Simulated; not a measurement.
TaS2:

```
Ta S
1.0
     3.33852    0.00000    0.00000
    -1.66926    2.89124    0.00000
     0.00000    0.00000   12.55107
Ta S
2 4
Direct
  0.00000 0.00000 0.75000
  0.00000 0.00000 0.25000
  0.33333 0.66667 0.37347
  0.66667 0.33333 0.87347
  0.66667 0.33333 0.62653
  0.33333 0.66667 0.12653
```

The cell is a database's computed one.

Base run:

```yaml
Program: an electronic-structure code
Functional: r2SCAN
Potentials_or_basis: built-in PAW
Cutoff: "500 eV (not typed: the program's choice for these potentials)"
k_mesh: 9 × 9 × 3
Occupations: fermi-dirac, width 0.05 eV
Spin: spin-orbit coupling, no magnetisation
```

Its results: band gap on the k mesh none (metal or under the smearing width); pressure -0.2 GPa; largest force 0.024 eV/Å.

Problem. The run is repeated on the same cell with these changes: functional from r2SCAN to PBE; cutoff from 500 eV (not typed: the program's choice for these potentials) to 300 eV; spin from spin-orbit coupling, no magnetisation to no spin polarisation; potential files from those of the base run to others of the same set. What comes out?

Solution. Band gap on the k mesh none (metal or under the smearing width); pressure 1.5 GPa; largest force 0.206 eV/Å.

Several settings changed at once, so the effect can't be laid on one alone.

Caveats: the PAW data sets come from PBE, with cores solved anew for the run's functional, which leaves a small shift of forces and pressure (some runs); this functional lacks dispersion, which binds the layers, so the pressure and a relaxed spacing across them are unreliable (some runs); the cutoff lies under the one recommended for these potentials (some runs).

Wall times with 6 atoms in the input: PBE single point, 1.6 s; r2SCAN band structure with spin-orbit coupling, 3 min. They ran on 2 threads of Arm Neoverse V2. Launch command: `dft run input.yaml --threads 2 --pin off --max-ram 5120MiB --backend cpu --events-out ev --progress --plain --runs-dir out`. Each time covers all that its run computed. The hosts were shared with other jobs. The program was a development build.
